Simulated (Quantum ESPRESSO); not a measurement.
# SiO2 (Ama2) in Quantum ESPRESSO: reference runs

How does SiO2 come out in PBE? The cell is run as given and disturbed.

Program: Quantum ESPRESSO 7.5. These are calculated values, not measurements. Logs are shortened: lines on timing, memory, paths and dates and some standing lists are left out, and cuts for length are marked.

## (1) Starting point

It takes space group Ama2 (No. 40, orthorhombic). The conventional cell has a = 8.277 Å, b = 8.809 Å, c = 4.962 Å, α = 90.00°, β = 90.00°, γ = 90.00°. Around Si (site symmetry 1) lie 4 O at 1.61 Å. Around O (site symmetry 1) lie 2 Si at 1.61 Å. O (site symmetry 2) is surrounded by 2 Si at 1.61 Å. Around O (site symmetry m) lie 2 Si at 1.61 Å.

The cell comes from a database or a generator and needn't be the stable form of this composition.

## (2) Single point, PBE

pw.in reads:

```
&CONTROL
  calculation = 'scf'
  prefix = 'pwscf'
  outdir = './tmp'
  pseudo_dir = './pseudo'
  tprnfor = .true.
  tstress = .true.
  disk_io = 'nowf'
/
&SYSTEM
  ibrav = 0
  nat = 12
  ntyp = 2
  ecutwfc = 55
  ecutrho = 440
  nbnd = 43
  occupations = 'smearing'
  smearing = 'fd'
  degauss = 0.00367493
/
&ELECTRONS
  conv_thr = 2.4d-09
  electron_maxstep = 120
  mixing_beta = 0.5
/
ATOMIC_SPECIES
Si    28.0850 Si.pbe-n-rrkjus_psl.1.0.0.UPF
O     15.9990 O.pbe-n-kjpaw_psl.0.1.UPF
CELL_PARAMETERS angstrom
   8.2770600300    0.0000000000    0.0000000000
   0.0000000000    4.4043379700    2.4810154021
   0.0000000000   -4.4043379700    2.4810154021
ATOMIC_POSITIONS crystal
Si     0.0626709400    0.6597634300    0.3313265200
Si     0.5626709400    0.3313265200    0.6597634300
Si     0.4373290600    0.6597634300    0.3313265200
Si     0.9373290600    0.3313265200    0.6597634300
O      0.9566802700    0.9680721200    0.5346744700
O      0.5000000000    0.3965832200    0.3965832200
O      0.0433197300    0.5346744700    0.9680721200
O      0.7500000000    0.4263874800    0.7387680100
O      0.4566802700    0.5346744700    0.9680721200
O      0.2500000000    0.7387680100    0.4263874800
O      0.5433197300    0.9680721200    0.5346744700
O      0.0000000000    0.3965832200    0.3965832200
K_POINTS automatic
4 6 6 0 0 0
```

Potentials or basis: SSSP 1.3 efficiency PBE.

Launch:

```sh
$ OMP_NUM_THREADS=1 pw.x -in pw.in > pw.out
```

pw.out:

```text
This program is part of the open-source Quantum ESPRESSO suite
     for quantum simulation of materials; please cite
         "P. Giannozzi et al., J. Phys.:Condens. Matter 21 395502 (2009);
         "P. Giannozzi et al., J. Phys.:Condens. Matter 29 465901 (2017);
         "P. Giannozzi et al., J. Chem. Phys. 152 154105 (2020);
     in publications or presentations arising from this work. More details at

     file O.pbe-n-kjpaw_psl.0.1.UPF: wavefunction(s)  2P renormalized
     Message from routine setup:
     using ibrav=0 with symmetry is DISCOURAGED, use correct ibrav instead

     G-vector sticks info
     --------------------
     sticks:   dense  smooth     PW     G-vecs:    dense   smooth      PW
     Sum        5227    2621    785               190273    67301   11053

     Using Slab Decomposition

     bravais-lattice index     =            0
     lattice parameter (alat)  =      15.6414  a.u.
     unit-cell volume          =    1220.7108 (a.u.)^3
     number of atoms/cell      =           12
     number of atomic types    =            2
     number of electrons       =        64.00
     number of Kohn-Sham states=           43
     kinetic-energy cutoff     =      55.0000  Ry
     charge density cutoff     =     440.0000  Ry
     scf convergence threshold =      2.4E-09
     mixing beta               =       0.5000
     number of iterations used =            8  plain     mixing
     Exchange-correlation= SLA  PW   PBX  PBC
                           (   1   4   3   4   0   0   0)

     celldm(1)=  15.641377  celldm(2)=   0.000000  celldm(3)=   0.000000
     celldm(4)=   0.000000  celldm(5)=   0.000000  celldm(6)=   0.000000

     crystal axes: (cart. coord. in units of alat)
               a(1) = (   1.000000   0.000000   0.000000 )
               a(2) = (   0.000000   0.532114   0.299746 )
               a(3) = (   0.000000  -0.532114   0.299746 )

     reciprocal axes: (cart. coord. in units 2 pi/alat)
               b(1) = (  1.000000  0.000000 -0.000000 )
               b(2) = ( -0.000000  0.939649  1.668079 )
               b(3) = (  0.000000 -0.939649  1.668079 )

     PseudoPot. # 1 for Si read from file:
     Si.pbe-n-rrkjus_psl.1.0.0.UPF
     Pseudo is Ultrasoft + core correction, Zval =  4.0
     Generated using "atomic" code by A. Dal Corso  v.5.1
     Using radial grid of 1141 points,  6 beta functions with:
                l(1) =   0
                l(2) =   0
                l(3) =   1
                l(4) =   1
                l(5) =   2
                l(6) =   2
     Q(r) pseudized with 0 coefficients

     PseudoPot. # 2 for O  read from file:
     O.pbe-n-kjpaw_psl.0.1.UPF
     Pseudo is Projector augmented-wave + core cor, Zval =  6.0
     Generated using "atomic" code by A. Dal Corso  v.5.0.99 svn rev. 10869
     Shape of augmentation charge: BESSEL
     Using radial grid of 1095 points,  4 beta functions with:
                l(1) =   0
                l(2) =   0
                l(3) =   1
                l(4) =   1
     Q(r) pseudized with 0 coefficients

     atomic species   valence    mass     pseudopotential
     Si                4.00    28.08500     Si( 1.00)
     O                 6.00    15.99900     O ( 1.00)

      4 Sym. Ops. (no inversion) found ( 2 have fractional translation)

   Cartesian axes

     site n.     atom                  positions (alat units)
         1        Si     tau(   1) = (   0.0626709   0.1747658   0.2970752  )
         2        Si     tau(   2) = (   0.5626709  -0.1747658   0.2970752  )
         3        Si     tau(   3) = (   0.4373291   0.1747658   0.2970752  )
         4        Si     tau(   4) = (   0.9373291  -0.1747658   0.2970752  )
         5        O      tau(   5) = (   0.9566803   0.2306169   0.4504422  )
         6        O      tau(   6) = (   0.5000000   0.0000000   0.2377484  )
         7        O      tau(   7) = (   0.0433197  -0.2306169   0.4504422  )
         8        O      tau(   8) = (   0.7500000  -0.1662220   0.3492507  )
         9        O      tau(   9) = (   0.4566803  -0.2306169   0.4504422  )
        10        O      tau(  10) = (   0.2500000   0.1662220   0.3492507  )
        11        O      tau(  11) = (   0.5433197   0.2306169   0.4504422  )
        12        O      tau(  12) = (   0.0000000   0.0000000   0.2377484  )

     number of k points=    39  Fermi-Dirac smearing, width (Ry)=  0.0037
                       cart. coord. in units 2pi/alat
        k(    1) = (   0.0000000   0.0000000   0.0000000), wk =   0.0138889
        k(    2) = (   0.0000000  -0.1566081   0.2780132), wk =   0.0555556
        k(    3) = (   0.0000000  -0.3132162   0.5560264), wk =   0.0555556
        k(    4) = (   0.0000000   0.4698243  -0.8340396), wk =   0.0277778
        k(    5) = (   0.0000000   0.0000000   0.5560264), wk =   0.0277778
        k(    6) = (   0.0000000  -0.1566081   0.8340396), wk =   0.0555556
[... 31 lines left out ...]
        k(   38) = (  -0.5000000   0.6264324  -0.0000000), wk =   0.0277778
        k(   39) = (  -0.5000000   0.0000000  -1.6680791), wk =   0.0138889

     Dense  grid:   190273 G-vectors     FFT dimensions: ( 108,  64,  64)

     Smooth grid:    67301 G-vectors     FFT dimensions: (  80,  45,  45)

     Initial potential from superposition of free atoms

     starting charge      63.9978, renormalised to      64.0000
     Starting wfcs are   48 randomized atomic wfcs

     Self-consistent Calculation

     iteration #  1     ecut=    55.00 Ry     beta= 0.50
     Davidson diagonalization with overlap
     ethr =  1.00E-02,  avg # of iterations =  3.6

     total energy              =    -379.31090255 Ry
     estimated scf accuracy    <       3.14014504 Ry
[... 75 lines left out ...]
     iteration # 12     ecut=    55.00 Ry     beta= 0.50
     Davidson diagonalization with overlap
     ethr =  9.66E-12,  avg # of iterations =  2.3

     End of self-consistent calculation

          k = 0.0000 0.0000 0.0000 (  8429 PWs)   bands (ev):

   -18.4774 -18.0410 -17.0560 -16.4181 -16.4164 -16.3787 -16.3688 -16.3683
    -8.5119  -7.4767  -5.3207  -4.8394  -4.7291  -4.6368  -4.4589  -4.3256
    -2.1248  -1.9176  -1.5210  -1.3834  -1.1403  -0.9165  -0.8867  -0.8446
    -0.8435  -0.7860   0.0143   0.0923   0.1454   0.5184   0.7308   0.8352
     6.6369   8.9755   9.5571   9.9154  10.0840  11.0165  11.1338  11.3310
    11.5570  11.7344  12.5320
[... 336 lines left out ...]
   -17.8977 -17.8977 -17.2096 -17.2096 -16.4221 -16.4221 -16.4161 -16.4161
    -7.1839  -7.1839  -5.5870  -5.5870  -4.3633  -4.3633  -4.2580  -4.2580
    -1.9957  -1.9957  -1.5324  -1.5324  -1.4875  -1.4875  -1.0946  -1.0946
    -0.8629  -0.8629  -0.2132  -0.2132   0.2910   0.2910   0.5510   0.5510
     9.2844   9.2844   9.6502   9.6502  10.5604  10.5604  11.3058  11.3058
    11.6957  11.6958  12.4616

     the Fermi energy is     5.0454 ev

!    total energy              =    -380.30890184 Ry
     estimated scf accuracy    <          1.1E-10 Ry
     smearing contrib. (-TS)   =      -0.00000000 Ry
     internal energy E=F+TS    =    -380.30890184 Ry

     The total energy is F=E-TS. E is the sum of the following terms:
     one-electron contribution =    -196.25778762 Ry
     hartree contribution      =     129.38626296 Ry
     xc contribution           =     -85.93719762 Ry
     ewald contribution        =    -151.53272062 Ry
     one-center paw contrib.   =     -75.96745893 Ry

     convergence has been achieved in  12 iterations

     Forces acting on atoms (cartesian axes, Ry/au):

     atom    1 type  1   force =     0.00023635    0.00025752    0.00008324
     atom    2 type  1   force =     0.00023635   -0.00025752    0.00008324
     atom    3 type  1   force =    -0.00023635    0.00025752    0.00008324
     atom    4 type  1   force =    -0.00023635   -0.00025752    0.00008324
     atom    5 type  2   force =    -0.00848965   -0.00752535    0.00059691
     atom    6 type  2   force =     0.00000000   -0.00000000   -0.01177731
     atom    7 type  2   force =     0.00848965    0.00752535    0.00059691
     atom    8 type  2   force =     0.00000000    0.00103814    0.01041703
     atom    9 type  2   force =    -0.00848965    0.00752535    0.00059691
     atom   10 type  2   force =     0.00000000   -0.00103814    0.01041703
     atom   11 type  2   force =     0.00848965   -0.00752535    0.00059691
     atom   12 type  2   force =     0.00000000   -0.00000000   -0.01177731

     Total force =     0.031833     Total SCF correction =     0.000020

     Computing stress (Cartesian axis) and pressure

          total   stress  (Ry/bohr**3)                   (kbar)     P=       48.39
   0.00032682  -0.00000000   0.00000000           48.08       -0.00        0.00
   0.00000000   0.00032127   0.00000000            0.00       47.26        0.00
  -0.00000000  -0.00000000   0.00033878           -0.00       -0.00       49.84

=------------------------------------------------------------------------------=
   JOB DONE.
=------------------------------------------------------------------------------=
```

Run time: 8.3 min. Hardware: 1 thread of AMD EPYC 7R43 (Zen 3), shared host; peak memory 0.89 GiB.

Results:

```yaml
Free_energy: -5174.3662 eV
Pressure: 4.8 GPa
Largest_force: 0.303 eV/Å
Band_gap_on_the_k_mesh: 5.80 eV, direct
```

Forces in eV/Å, atoms in the order of the input:
```
Si   0.006  0.007  0.002
Si   0.006 -0.007  0.002
Si  -0.006  0.007  0.002
Si  -0.006 -0.007  0.002
O   -0.218 -0.193  0.015
O    0.000  0.000 -0.303
O    0.218  0.193  0.015
O    0.000  0.027  0.268
O   -0.218  0.193  0.015
O    0.000 -0.027  0.268
O    0.218 -0.193  0.015
O    0.000  0.000 -0.303
```

Levels at points of the mesh, in eV from the valence-band top:
```tsv
k point	band 28	band 29	band 30	band 31	band 32	band 33	band 34	band 35	band 36	band 37
(0.00, 0.00, 0.00)	-0.74	-0.69	-0.32	-0.10	0.00	5.80	8.14	8.72	9.08	9.25
(0.00, 0.00, -0.50)	-0.93	-0.78	-0.61	-0.45	-0.14	8.06	8.51	9.31	9.49	9.54
(0.00, -0.50, -0.50)	-0.95	-0.75	-0.67	-0.38	-0.07	8.09	8.47	9.14	9.36	9.54
(-0.50, 0.00, 0.00)	-0.74	-0.43	-0.43	-0.10	-0.10	6.66	6.66	9.18	9.18	9.80
(-0.50, 0.00, -0.50)	-0.78	-0.61	-0.51	-0.36	-0.32	8.37	8.63	8.74	9.03	9.64
(-0.50, -0.50, -0.50)	-1.05	-0.54	-0.54	-0.28	-0.28	8.45	8.45	8.82	8.82	9.73
```

A k mesh can miss the band edges.

(Continued in part 2 of 2.)
